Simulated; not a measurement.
**YAu: strain energy, fitted**

YAu, Pm-3m, a = 3.585 Å. The structure is a COD entry; whether it is the stable form wasn't checked. The program: r2SCAN, PAW, 500 eV, Γ-centred 14×14×14 mesh on 2 atoms, Gaussian smearing 0.10 eV; no spin polarisation. Series: equal strain along all axes, cell held, atoms fixed by symmetry; x is the strain in per cent. y is the free energy over the unstrained cell, V0 = 23.037 Å³/atom.

```
x (%) y (meV/atom)
 -3.0         62.90
 -2.0         27.28
 -1.0             ?
  0.0          0.00
  1.0          5.52
  2.0         22.08
  3.0         48.54
```

Problem. Fit y = c2 x² + c3 x³ to the other rows, turn c2 into a modulus, and predict the missing energy.

Solution. Least squares on the rows shown. y = 6.1856 x² − 0.27094 x³. In eV per unit strain² c2 is 61.86; the stiffness is B for this strain (E = 9/2 B V0 ε², shape held): 2 × 61.86 × 160.2 / (9 × 23.037) = 96 GPa. The unstrained cell keeps some stress along the strain, worth a slope of -0.43 meV/atom per %, which the form leaves out. At x = -1.0 the fit asked for gives 6.46 meV/atom. The run gave 6.80 meV/atom, so the fit is 0.34 meV/atom too low, within the rms miss on the fitted rows (0.34 meV/atom).

Spin–orbit coupling is left out, which can shift energies with elements as heavy as these.

Cost: 7 runs of about 1.4 core-minutes in all, on Arm Neoverse V2 (shared hosts).